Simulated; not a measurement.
Runs of the program on CrCuSe2. It takes space group R3m (No. 160, trigonal). The conventional cell has a = 3.676 Å, b = 3.676 Å, c = 19.370 Å, α = 90.00°, β = 90.00°, γ = 120.00°. Se (site symmetry 3m) is surrounded by 3 Cu at 2.54 Å and 3 Cr at 2.54 Å. Se (site symmetry 3m) is surrounded by 1 Cu at 2.27 Å and 3 Cr at 2.54 Å. Cu (site symmetry 3m) is surrounded by 4 Se at 2.27 to 2.54 Å. Cr (site symmetry 3m) is surrounded by 6 Se at 2.54 Å and 1 Cu at 2.79 Å.

```tsv
level	U	hubbard projectors	double counting	gap on the mesh (eV)	pressure (GPa)	moment (μB)	largest force (eV/Å)
r2SCAN+U	Cr d U = 1 eV, Cu d U = 1 eV	ortho-atomic (the default)	fll (the default)	(c)	(a)	3.00	0.99
r2SCAN+U	Cr d U = 2 eV, Cu d U = 2 eV	ortho-atomic (the default)	fll (the default)	0.13	2.8	3.00	1.02
r2SCAN	-	-	-	0.26	0.9	3.00	(b)
r2SCAN+U	Cr d U = 3 eV, Cu d U = 3 eV	ortho-atomic (the default)	fll (the default)	none	3.8	3.00	1.03
r2SCAN+U	Cr d U = 4 eV, Cu d U = 4 eV	ortho-atomic (the default)	fll (the default)	none	(d)	3.00	1.03
```

Alike in all rows: task band structure; potentials or basis built-in PAW; spin collinear, ferromagnetic start; cell as given; k mesh 9 × 9 × 9; cutoff (eV) 500; smearing fermi-dirac 0.05 eV.

Problem. Fill in the values left out.

Solution. (a) 1.8; (b) 0.94; (c) 0.20; (d) 4.9.

Caveats: the magnetic or orbital state may not be the lowest; only a ferromagnetic start was run, and an antiferromagnetic order may lie lower in energy; the PAW data sets come from PBE, with cores solved anew for the run's functional, which leaves a small shift of forces and pressure; the k mesh misses the band edges, so the gap on the mesh is wider than the one along the path (some runs); forces of over 1 eV/Å show positions far from the minimum, so gaps and moduli don't describe the material at rest (some runs).

A k mesh can miss the band edges, and the runs leave out spin-orbit coupling on Se.

A gap of «none» marks a metal or a gap under the smearing width.

Wall time of the runs with 4 atoms in the input: r2SCAN+U band structure (4 runs), 2.4 to 3.4 min each; r2SCAN band structure, 2.9 min. They ran on 2 threads of Arm Neoverse V2. Launch command: `dft run input.yaml --threads 2 --pin off --max-ram 5632MiB --backend cpu --events-out ev --progress --plain --runs-dir out`. This isn't a like-for-like benchmark. The hosts were shared, and the program was a development build.
